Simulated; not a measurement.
## Where the states of TiSe lie

```
CELL_PARAMETERS angstrom
3.42914 0.00000 0.00000
-1.71457 2.96972 0.00000
0.00000 0.00000 6.76514
ATOMIC_POSITIONS crystal
Ti 0.00000 0.00000 0.00000
Ti 0.00000 0.00000 0.50000
Se 0.33333 0.66667 0.25000
Se 0.66667 0.33333 0.75000
```

Structure from Materials Project entry mp-568789 (possibly hypothetical), not relaxed further.

Computed with an electronic-structure code, DFT, LDA, all-electron LAPW, scalar-relativistic.

The runs use a Γ-centred 14×14×6 k mesh, Fermi–Dirac smearing of 0.05 eV, basis error target 0.5 meV/atom, no spin polarisation.

**Question.** Which of the resolved shells contributes most within 0.3 eV of the Fermi level?

**Answer.** Ti 3d, with 92 % of all states there; Se 4p follows with 3 %.

**Question.** Tabulate the density of states.

**Answer.** States per eV and cell, averaged over 0.4 eV, from -5.8 to 1.6 eV, with energies (bin centres) from the Fermi level; empty bins are left out. The partial columns, the largest 3 alone, are projections on Löwdin-orthogonalised atomic shells (those that the program's projection atoms carry: the occupied ones and, for some elements, an empty d or f shell; other empty shells have no column), summed over atoms of an element. Weights on diffuse s and p shells depend on that basis and aren't pure angular character.
```tsv
E (eV)	total	Ti 3d	Se 4p	Ti 4s
-5.7	1.70	0.24	1.27	0.12
-5.3	1.55	0.26	1.15	0.08
-4.9	3.52	0.73	2.62	0.09
-4.5	5.08	1.08	3.83	0.04
-4.1	2.81	0.66	2.05	0.02
-3.7	2.95	0.83	2.05	0.01
-3.3	2.56	0.75	1.75	0.00
-2.9	1.57	0.42	1.12	0.00
-2.5	0.76	0.22	0.52	0.00
-2.1	0.34	0.11	0.22	0.00
-1.7	0.30	0.18	0.10	0.00
-1.3	1.47	1.22	0.14	0.03
-0.9	2.70	2.33	0.15	0.07
-0.5	3.81	3.37	0.11	0.09
-0.1	2.47	2.27	0.07	0.02
0.3	3.12	2.84	0.13	0.03
0.7	4.14	3.67	0.27	0.05
1.1	5.70	5.02	0.38	0.09
1.5	8.88	7.90	0.54	0.13
```

Timing: the run behind this (4 atoms in its input) needed 91 s (wall time) on one thread (processor not recorded). The command was `dft run input.yaml --threads 1 --pin off --max-ram 4096MiB --backend cpu --events-out ev --progress --plain --runs-dir out`. The program was a development build.
